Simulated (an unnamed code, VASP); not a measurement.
# One calculation of FeO (Wuestite), two programs

```xyz
2
Lattice="0.0000 2.0452 2.0452 2.0452 0.0000 2.0452 2.0452 2.0452 0.0000" Properties=species:S:1:pos:R:3 pbc="T T T"
Fe    0.0000    0.0000    0.0000
O     2.0452    2.0452    2.0452
```

Alike in both runs: task single point; functional PBE; k mesh 14 × 14 × 14; occupations gaussian, width 0.05 eV; no spin polarisation.

|  | VASP | unnamed code |
| --- | --- | --- |
| version | VASP 6.6.1 | unnamed code |
| potentials or method | VASP PAW PBE potentials, release 64 (Fe, O) | scalar-relativistic, plane waves, PAW |
| plane-wave cutoff (eV) | 520 | 420 |
| valence electrons in the cell | 14 | 22 |

```csv
,VASP,unnamed code,unnamed code less VASP
gap on the k mesh at the Fermi level (eV),none,none,-
pressure (GPa),1.2,0.0,-1.21
```

A gap of «none» marks a metal or a gap that the smearing closes. The two sets of potentials don't hold the same shells in valence.

Caveats: the run has no spin polarisation; semilocal functionals often make such compounds metallic where correlation or magnetic order opens a gap, which also shifts bond lengths. Spin polarisation is off, so any magnetic state and its effect on volume and gap are missing.

Cost of the runs:

|  | VASP | unnamed code |
| --- | --- | --- |
| wall time | not given | 34 s |
| run on | 1 core | 1 thread |
| processor | AMD EPYC 7R43 (Zen 3) | AMD EPYC (Zen 3) |
| launch command | `mpirun -np 1 vasp_std > vasp.out` | `dft run input.yaml --threads 1 --pin off --max-ram 2560MiB --backend cpu --events-out ev --progress --plain --runs-dir out` |

Each time is that of a single run on a host shared with other jobs, which can slow it. A time includes anything else that the run computed. The unnamed code was a development build. These times show the scale of the cost.
